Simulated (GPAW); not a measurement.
Sb:

```xyz
2
Lattice="2.1542 1.2437 3.7580 -2.1542 1.2437 3.7580 0.0000 -2.4875 3.7580" Properties=species:S:1:pos:R:3 pbc="T T T"
Sb    0.0000    0.0000    8.6416
Sb    0.0000    0.0000    2.6324
```

```yaml
Program: GPAW 26.7.0
Task: relaxation of cell and atoms
Functional: PBEsol
Dispersion: D3(BJ)
Potentials_or_basis: PAW data sets generated in the run's folder for this functional
Cutoff: 600 eV
Basis: pw
k_mesh: 6 × 6 × 6
Occupations: fermi-dirac, width 0.05 eV
Spin: no spin polarisation
```

At the start: pressure -2.6 GPa; volume 30.21 Å³/atom.

**Question.** Where does the relaxation end?

**Answer.** Over 10 steps the energy falls by 16.9 meV/atom and the volume is 28.35 Å³/atom (-6.1 %); space group R-3m (No. 166, to 0.05 Å).

Step by step:
| step | energy change (eV) | largest force (eV/Å) | pressure (GPa) | volume (Å³) |
| --- | --- | --- | --- | --- |
| 1 | 0.0000 | 0.0052 | -2.62 | 60.41 |
| 2 | -0.0091 | 0.0515 | -2.06 | 59.78 |
| 3 | -0.0247 | 0.2404 | 0.12 | 57.46 |
| 4 | -0.0264 | 0.2146 | 0.13 | 57.35 |
| 5 | -0.0329 | 0.0061 | 0.12 | 56.63 |
| 6 | -0.0330 | 0.0178 | 0.01 | 56.71 |
| 7 | -0.0333 | 0.0304 | -0.11 | 56.77 |
| 8 | -0.0336 | 0.0334 | -0.17 | 56.80 |
| 9 | -0.0338 | 0.0198 | -0.11 | 56.75 |
| 10 | -0.0339 | 0.0041 | -0.03 | 56.70 |

Final structure:
```yaml
crystal:
  lattice:
    - [2.12749, 1.22830, 3.61648]
    - [-2.12749, 1.22830, 3.61648]
    - [0.00000, -2.45661, 3.61648]
  atoms:
    - { symbol: Sb, position: [0.76343, 0.76343, 0.76343] }
    - { symbol: Sb, position: [0.23657, 0.23657, 0.23657] }
```

Caveat: the real-space grid changes only in steps as the cell moves; pairwise dispersion overbinds metals, which lowers pressure and volume.

The PBEsol+D3(BJ) cell relaxation behind this (2 atoms in its input) needed 7.7 min of wall time on one thread of Intel Xeon at 2.5 GHz (Skylake/Cascade Lake). The host was shared with other jobs, which can slow a run.
